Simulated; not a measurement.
# FeCl2 (P-3m1)

Level of theory: PBEsol+U, U_eff = 4.0 eV (Dudarev form) on Fe d, fully localised double counting, collinear spin, scalar-relativistic, 420 eV, PAW set soft_2 (made for PBE), 6×6×6 mesh, Gaussian smearing of 0.05 eV; plane-wave PAW code unnamed.

```xyz
6
Lattice="3.5850 0.0000 0.0000 -1.7925 3.1047 5.7350 0.0000 0.0000 11.4700" Properties=species:S:1:pos:R:3 pbc="T T T"
Fe    0.0000    0.0000    0.0000
Cl    0.0000    2.0698   12.8407
Cl    1.7925    1.0349    4.3643
Fe    0.0000    0.0000    5.7350
Cl    0.0000    2.0698    7.1057
Cl    1.7925    1.0349   10.0993
```

The structure is that of a cell as deposited in COD, unrelaxed. The cell shown is twice the primitive one, so that more magnetic patterns fit.

Cell and atoms stay fixed. Atoms count from 1 in the text and from 0 in parts of the program's output.

Two runs on this cell converged from different starts. The ends of their outputs, energies left out (λ are the eigenvalues of a shell's occupation matrix):

Run A:

```
Magnetization: 0.0000 μB (30.0000 up, 30.0000 down)
Absolute magnetization: 7.7279 μB (∫|ρ↑−ρ↓|, with the PAW one-centre terms)
Per-site moments (μB) at R_I (Å): [(3.57416, 1.02403), (-0.02857, 1.02403), (-0.02857, 1.02403), (-3.57416, 1.02403), (0.02857, 1.02403), (0.02857, 1.02403)]
Fermi energy:    6.160213 eV
--- Forces (eV/Å), atoms counted from 1 ---
  atom   1  Fe     0.00000000     0.00000000     0.00000000
  atom   2  Cl     0.07741399    -0.00192229    -0.11321925
  atom   3  Cl    -0.07741399     0.00192229     0.11321925
  atom   4  Fe     0.00000000     0.00000000     0.00000000
  atom   5  Cl    -0.07741397    -0.00192227    -0.11321925
  atom   6  Cl     0.07741397     0.00192227     0.11321925
--- Stress (GPa, compression-positive) ---
       -0.094221       0.000000       0.000000
        0.000000      -0.515489      -0.017457
        0.000000      -0.017500       0.340569
  P = ⅓ Tr σ = -0.0897 GPa (-0.897 kbar)
--- Löwdin populations: 6 sites ---
  site symbol       q [e]    m [muB]
     0     Fe     14.8619     3.6885
     1     Cl      7.4843    -0.0443
     2     Cl      7.4843    -0.0443
     3     Fe     14.8619    -3.6885
     4     Cl      7.4843     0.0443
     5     Cl      7.4843     0.0443
--- Occupation matrices: 2 shells (run DFT+U table (all-electron-ortho-atomic); ε = 1.15e-2) ---
  Fe0 d_3D up     Tr n = 4.9860  λ = 0.996 0.997 0.997 0.998 0.999
  Fe0 d_3D dn     Tr n = 1.2974  λ = 0.027 0.028 0.119 0.136 0.987
  Fe3 d_3D up     Tr n = 1.2974  λ = 0.027 0.028 0.119 0.136 0.987
  Fe3 d_3D dn     Tr n = 4.9860  λ = 0.996 0.997 0.997 0.998 0.999
```

Run B:

```
Magnetization: 0.0000 μB (30.0000 up, 30.0000 down)
Absolute magnetization: 3.8479 μB (∫|ρ↑−ρ↓|, with the PAW one-centre terms)
Per-site moments (μB) at R_I (Å): [(-0.01342, 1.02403), (0.00440, 1.02403), (0.00440, 1.02403), (0.01342, 1.02403), (-0.00440, 1.02403), (-0.00440, 1.02403)]
Fermi energy:    6.056604 eV
--- Forces (eV/Å), atoms counted from 1 ---
  atom   1  Fe     0.00000000     0.00000000     0.00000000
  atom   2  Cl     0.00000000    -0.76201587     0.11755287
  atom   3  Cl     0.00000000     0.76201587    -0.11755287
  atom   4  Fe     0.00000000     0.00000000     0.00000000
  atom   5  Cl     0.00000000    -0.76201587     0.11755287
  atom   6  Cl     0.00000000     0.76201587    -0.11755287
--- Stress (GPa, compression-positive) ---
        4.918233       0.000000       0.000000
        0.000000      -2.650693      -5.358299
        0.000000      -5.358389       1.836513
  P = ⅓ Tr σ = 1.3680 GPa (13.680 kbar)
--- Löwdin populations: 6 sites ---
  site symbol       q [e]    m [muB]
     0     Fe     14.9041    -0.0256
     1     Cl      7.4627     0.0068
     2     Cl      7.4627     0.0068
     3     Fe     14.9041     0.0256
     4     Cl      7.4627    -0.0068
     5     Cl      7.4627    -0.0068
--- Occupation matrices: 2 shells (run DFT+U table (all-electron-ortho-atomic); ε = 1.37e-2) ---
  Fe0 d_3D up     Tr n = 3.1547  λ = 0.043 0.128 0.992 0.995 0.996
  Fe0 d_3D dn     Tr n = 3.1810  λ = 0.032 0.167 0.991 0.995 0.997
  Fe3 d_3D up     Tr n = 3.1810  λ = 0.032 0.167 0.991 0.995 0.997
  Fe3 d_3D dn     Tr n = 3.1547  λ = 0.043 0.128 0.992 0.995 0.996
```

**Question.** Which run lies higher in energy, by how much, and why?

**Answer.** Run B, by 911.6 meV/atom. Run B has 6 filled d spin orbitals, 0 more of one spin than of the other, a gap of 1.24 eV, no net moment on any site and yet an absolute magnetisation of 3.8 μB: the two spins hold equal charge in differently shaped orbitals; run A has 6 d electrons in filled orbitals, 4 of them unpaired, the high-spin filling, a gap of 3.10 eV. Run B kept 4 symmetry operations, run A 2. Flag on run B: possible saddle point. On Fe1, N↑ − N↓ is 0.03 in size in run B against 3.69 in run A: with fewer parallel spins, run B lacks part of the exchange energy behind Hund's first rule. With J = 0 the Hubbard energy is (U/2) Σ λ(1 − λ), a penalty on fractional natural occupations. The sums Σ λ(1 − λ) over the cell's shells are 0.61 for run A and 0.71 for run B, which at U/2 = 2.00 eV give 1.21 and 1.43 eV per cell. Of the difference of 5.47 eV per cell, the Hubbard term gives 0.21 eV and all other terms 5.26 eV, so the Hubbard term itself makes little of it, though U shapes both states. The other terms are taken on each state's own density, so they aren't the result of a run without U.

Every start opposed the Fe moments, so their parallel order wasn't tried.

In the lower state the fixed cell carries forces up to 0.14 eV/Å; relaxing would change energies and could change the order of close states.

Run B started from: random orbitals: pairs of harmonics, lower spin (3+3 electrons), moments Fe1 0.30; Fe4 -0.30 μB, occupations held until the density converged. Run A started from atoms, default search, moments Fe1 4.00; Fe4 -4.00 μB. At this level the cell was started in 11 ways. Run A holds the lowest state found for this cell, which doesn't make it the ground state. U wasn't fitted or computed for this material, so the results show what this U gives and needn't match the real solid. A gap on the mesh alone may shrink between mesh points.

Time and hardware: 11 timed runs behind this (inputs of 6 atoms) needed 17 s to 4.8 min of wall time each (median 49 s), on 4 threads of Arm Neoverse V1. Launch command: `dft run input.yaml --threads 4 --pin off --max-ram 6144MiB --backend cpu --events-out ev --progress --plain --runs-dir out`. The hosts were shared, so the times are rough. The program was a development build.
